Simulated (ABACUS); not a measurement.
A run of ABACUS 3.10.1:

The input INPUT:

```
INPUT_PARAMETERS
suffix              SiO2
calculation         scf
basis_type          lcao
pseudo_dir          ./
orbital_dir         ./
symmetry            1
dft_functional      pbe
ecutwfc             100
pseudo_rcut         7
nspin               1
nbands              39
ks_solver           genelpa
smearing_method     fd
smearing_sigma      0.00367493
scf_thr             1e-07
scf_nmax            100
mixing_type         broyden
mixing_beta         0.7
cal_force           1
cal_stress          1
out_mul             1
out_chg             1
out_pot             2
out_elf             1
```

STRU

```
ATOMIC_SPECIES
Si 28.0850 Si.upf
O 15.9990 O.upf

NUMERICAL_ORBITAL
Si_confined-atom_7au_2s2p1d.orb
O_confined-atom_6au_2s2p1d.orb

LATTICE_CONSTANT
1.8897261246

LATTICE_VECTORS
5.0690738885 0.0000000000 0.0000000000
-2.5345369442 4.3899467611 0.0000000000
0.0000000000 0.0000000000 8.5584885400

ATOMIC_POSITIONS
Direct

Si
0.0
4
0.3333333333 0.6666666667 0.4371258000 1 1 1
0.3333333333 0.6666666667 0.0628742000 1 1 1
0.6666666667 0.3333333333 0.5628742000 1 1 1
0.6666666667 0.3333333333 0.9371258000 1 1 1

O
0.0
8
0.4212587450 0.0000000000 0.0000000000 1 1 1
0.3333333333 0.6666666667 0.2500000000 1 1 1
0.6666666667 0.3333333333 0.7500000000 1 1 1
0.0000000000 0.5787412550 0.5000000000 1 1 1
0.5787412550 0.5787412550 0.0000000000 1 1 1
0.5787412550 0.0000000000 0.5000000000 1 1 1
0.4212587450 0.4212587450 0.5000000000 1 1 1
0.0000000000 0.4212587450 0.0000000000 1 1 1
```

Contents of KPT:

```
K_POINTS
0
Gamma
6 6 3 0 0 0
```

Potentials or basis: PseudoDojo NC SR 0.4.1 PBE standard, DZP LCAO (the cutoffs set its grid).

Command:

```bash
$ OMP_NUM_THREADS=1 mpirun -np 4 abacus > log
```

Hardware: 4 MPI ranks on AMD EPYC 7R43 64-Core Processor (Zen 3) (shared host).

Problem. How long does it take, and how much memory?

Solution. It took 15 s on 4 MPI ranks on AMD EPYC 7R43 64-Core Processor (Zen 3), on a shared host, peak memory 0.56 GiB a rank. Counts: scf iterations 12, k points 14, bands 39, basis 156, ranks 4.
